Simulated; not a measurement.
## W$_{2}$C: what symmetry allows forces and stress to be

```yaml
crystal:
  lattice:
    - [3.07938, 0.00000, 0.00000]
    - [-1.53969, 2.66682, 0.00000]
    - [0.00000, 0.00000, 4.97336]
  atoms:
    - { symbol: W, position: [0.33333, 0.66667, 0.76204] }
    - { symbol: W, position: [0.66667, 0.33333, 0.23796] }
    - { symbol: C, position: [0.00000, 0.00000, 0.00000] }
```

Level of theory: DFT PBE, scalar-relativistic, plane waves, PAW.

Plane waves to 420 eV, a k mesh through Γ of 15×15×10 on the computed 3-atom cell and Gaussian smearing (0.10 eV); no spin polarisation.

This distorted cell has space group P-3m1, with 12 operations.

Question: Without a calculation: in which directions can each atom feel a force?

Answer: A force must be left unchanged by every operation that keeps its atom in place, so it lies in the space that those operations leave fixed. Atoms that the group maps onto each other feel forces of one size.
```tsv
atom	site symmetry	operations at the site	equivalent to atom	allowed force (Cartesian)
W1	3m.	6	1	along (0.00, 0.00, 1.00)
W2	3m.	6	1	along (0.00, 0.00, 1.00)
C3	-3m.	12	3	none
```

That leaves 1 independent force component of 9. A relaxation in this cell that keeps the symmetry moves the atoms in these directions alone.

Question: And the stress tensor?

Answer: It must be invariant under the point group, which leaves 2 independent components: yz, xz, xy vanish; xx = yy.

Question: Do the computed values obey this?

Answer: Yes. Forces (eV/Å):
```
W1   0.000  0.000 -1.201
W2   0.000  0.000  1.201
C3   0.000  0.000  0.000
```

Stress (GPa, compression positive, xx yy zz yz xz xy): -9.82 -9.82 -23.13 0.00 0.00 0.00. The program imposes the same operations on density, forces and stress, so this confirms the analysis and is no independent test of the calculation.

Spin–orbit coupling is left out, which can shift energies with elements as heavy as these.

Cost: the PBE single point behind this (3 atoms in its input) took 20 s of wall time on one thread (processor not recorded). Launch command: `dft run input.yaml --threads 1 --pin off --max-ram 1331MiB --backend cpu --events-out ev --progress --plain --runs-dir out`. The program was a development build.
